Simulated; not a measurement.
Crystal: SrAs2Pd2.

```
CELL_PARAMETERS angstrom
-2.19903 2.19903 5.15455
2.19903 -2.19903 5.15455
2.19903 2.19903 -5.15455
ATOMIC_POSITIONS crystal
Pd 0.25000 0.75000 0.50000
Pd 0.75000 0.25000 0.50000
Sr 0.00000 0.00000 0.00000
As 0.37621 0.37621 0.00000
As 0.62379 0.62379 0.00000
```

The cell is a database's computed one.

Base run:

- Program: an electronic-structure code
- Functional: RPBE
- Potentials or basis: built-in PAW
- Cutoff: 420 eV (not typed: the program's choice for these potentials)
- k mesh: 9 × 9 × 9
- Occupations: fermi-dirac, width 0.05 eV
- Spin: no spin polarisation

Its results: band gap on the k mesh none (metal or under the smearing width); pressure 4.5 GPa; largest force 0.115 eV/Å.

Problem. The run is repeated on the same cell with these changes: functional from RPBE to PBEsol. What comes out?

Solution. Band gap on the k mesh none (metal or under the smearing width); pressure -2.8 GPa; largest force 0.223 eV/Å.

PBEsol binds more tightly than RPBE, so the same cell stands under less pressure.

Caveats: the PAW data sets come from PBE, with cores solved anew for the run's functional, which leaves a small shift of forces and pressure.

Wall-clock times with 5 atoms in the input: RPBE band structure, 12 s; PBEsol band structure, 14 s. They ran on 2 threads of Intel Xeon Platinum 8488C (Sapphire Rapids). The times give a sense of scale, and aren't a controlled comparison. The hosts were shared, and the program was a development build.
